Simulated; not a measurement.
InTe, 2 atoms in the cell. It takes space group Fm-3m (No. 225, cubic). The conventional cell has a = 6.160 Å, b = 6.160 Å, c = 6.160 Å, α = 90.00°, β = 90.00°, γ = 90.00°. Te (site symmetry m-3m) has 6 In at 3.08 Å as nearest neighbours. In (site symmetry m-3m) has 6 Te at 3.08 Å as nearest neighbours. 

* Program: an electronic-structure code
* Task: band structure
* Functional: revPBE
* Potentials or basis: all-electron LAPW, scalar-relativistic
* Cutoff: 199 eV (chosen from the basis error)
* Basis error allowed: 0.001 eV/atom
* k mesh: 8 × 8 × 8
* Occupations: fermi-dirac, width 0.05 eV
* Spin: no spin polarisation

Potentials or basis: all-electron LAPW, scalar-relativistic.

Run with:

```sh
$ dft run input.yaml --threads 1 --pin off --max-ram 3072MiB --backend cpu --events-out ev --progress --plain --runs-dir out
```

Hardware: 1 thread of Arm Neoverse V2, with other jobs on the host.

How long does it take, and how much memory?

Wall time 13 s on 1 thread of Arm Neoverse V2, on a shared host, peak memory 0.31 GiB. Counts: scf iterations 8, plane waves 339, k points 29, bands 27.
